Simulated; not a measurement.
# Cu2O: the cost of one run

Computed with an electronic-structure code (DFT PBE+U, scalar-relativistic, plane waves, PAW, unless a step's input says otherwise).

The COD entry's cell or inner coordinates are ideal or old and differ from later refinements, so a difference from it is no clean test against experiment.

17 further runs of the same task are left out: 17 set aside as unsound or not needed. Runs told in other sessions of the task aren't counted.

### 1 The system as given

The structure is cubic, space group Pn-3m (No. 224). Conventional cell: a = 4.332 Å, b = 4.332 Å, c = 4.332 Å, α = 90.00°, β = 90.00°, γ = 90.00°. Cu (site symmetry -3m) is surrounded by 2 O at 1.88 Å. O (site symmetry -43m) has 4 Cu at 1.88 Å in its first shell of neighbours.

As a file:

```xyz
6
Lattice="4.3321 0.0000 0.0000 0.0000 4.3321 0.0000 0.0000 0.0000 4.3321" Properties=species:S:1:pos:R:3 pbc="T T T"
Cu    1.0830    1.0830    1.0830
Cu    1.0830    3.2491    3.2491
Cu    3.2491    3.2491    1.0830
Cu    3.2491    1.0830    3.2491
O     0.0000    0.0000    0.0000
O     2.1661    2.1661    2.1661
```

It is the result of an earlier relaxation at this level (volume 13.55 Å³/atom; gap on the mesh: 0.68 eV).

### 2 What is varied

The energy is mapped over volume and the cell's shape.

The axes are (1) volume per atom: 7 values from 11.38 to 15.72 Å³; (2) c/a of the conventional cell: 7 values from 0.834 to 1.200.

Nothing else is relaxed (symmetry fixes all fractional coordinates). Energies count from the relaxed crystal. Points are written as (first, second).

### 3 The run at (11.38 Å³, 1.062)

Contents of input.yaml:

```yaml
crystal:
  lattice:
    - [4.0057173144, 0.0, 0.0]
    - [0.0, 4.0057173144, 0.0]
    - [0.0, 0.0, 4.2560746465]
  atoms:
    - { symbol: Cu, position: [0.25, 0.25, 0.25] }
    - { symbol: Cu, position: [0.25, 0.75, 0.75] }
    - { symbol: Cu, position: [0.75, 0.75, 0.25] }
    - { symbol: Cu, position: [0.75, 0.25, 0.75] }
    - { symbol: O, position: [0.0, 0.0, 0.0] }
    - { symbol: O, position: [0.5, 0.5, 0.5] }
basis:
  ecutwfc: 520.0
kpoints:
  mp_grid: { grid: [8, 8, 8] }
hamiltonian:
  xc: pbe
  pseudopotentials: { kind: paw, paw: { folder: soft_1 } }
  hubbard: { sites: [{ species: Cu, l: d, u_eff: 4.0 }] }
scf:
  occupations: { method: gaussian, width: 0.05 }
output:
  forces: true
  stress: true
  eigenvalues: true
```

The run is started by

```bash
$ dft run input.yaml --threads 2 --pin off --max-ram 4096MiB --backend cpu --events-out ev --progress --plain --runs-dir out
```

Q: Estimate wall time and peak memory on 2 threads of Arm Neoverse N1, shared host.

About 28 s, with a peak of 0.71 GiB.
